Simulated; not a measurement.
**MgTe under changes of volume**

One of the cells (32.423 Å³/atom); the others are scaled copies at fixed shape and fractional positions:

```
CELL_PARAMETERS angstrom
4.52000 0.00000 0.00000
-2.26000 3.91443 0.00000
0.00000 0.00000 7.33000
ATOMIC_POSITIONS crystal
Te 0.66667 0.33333 0.88500
Te 0.33333 0.66667 0.38500
Mg 0.66667 0.33333 0.50000
Mg 0.33333 0.66667 0.00000
```

```yaml
Program: an electronic-structure code
Functional: PBEsol
Potentials_or_basis: built-in PAW
Cutoff: "420 eV (not typed: the program's choice for these potentials)"
k_mesh: 7 × 7 × 4
Occupations: fermi-dirac, width 0.05 eV
Spin: no spin polarisation
```

| volume (Å³/atom) | energy over the lowest point (meV/atom) | pressure (GPa) | gap on the mesh (eV) | largest force (eV/Å) |
| --- | --- | --- | --- | --- |
| 30.477 | 33.58 | 4.0 | 2.72 | 0.261 |
| 31.126 | 19.51 | 3.0 | 2.62 | 0.248 |
| 31.774 | ? | ? | ? | ? |
| 32.423 | 3.13 | 1.2 | 2.43 | 0.225 |
| 33.071 | 0.07 | 0.4 | 2.34 | 0.214 |
| 33.720 | 0.00 | -0.3 | 2.26 | 0.204 |
| 34.368 | 2.63 | -1.0 | 2.18 | 0.194 |

Task: What does the run at 31.774 Å³/atom give?

Result: Energy over the lowest point 9.49 meV/atom; pressure 2.0 GPa; gap on the mesh 2.52 eV; largest force 0.236 eV/Å.

Worked out: A Birch-Murnaghan fit of order 3 (a polynomial in V^(-2/3)) to the other rows has its minimum at 33.41 Å³/atom with B0 = V·E''(V) = 36 GPa and B' = 4.1 at fixed shape and positions, which overstates the stiffness. It gives 9.50 meV/atom at 31.774 Å³/atom, against the run's 9.49, and -dE/dV = 2.0 GPa, against 2.0. A straight line through the other rows of the gap, of slope -4.51 eV per unit of ln V (its deformation potential), gives 2.53 eV, against the run's 2.52.

Energies are extrapolated to zero smearing.

Caveats: odd divisions of the mesh miss points on the zone boundary, where band edges often lie, so the gap on the mesh can be too wide; spin-orbit coupling is left out, which moves the levels of the heavy elements; the PAW data sets come from PBE, with cores solved anew for the run's functional, which leaves a small shift of forces and pressure.

Timing: 7 timed runs behind this (PBEsol single point; inputs of 4 atoms) took 6.3 to 11 s of wall time each (median 8.2 s), on one thread of Intel Xeon at 2.3 GHz. Launch command: `dft run input.yaml --threads 1 --pin off --max-ram 3584MiB --backend cpu --events-out ev --progress --plain --runs-dir out`. The hosts were shared with other jobs. The program was a development build.
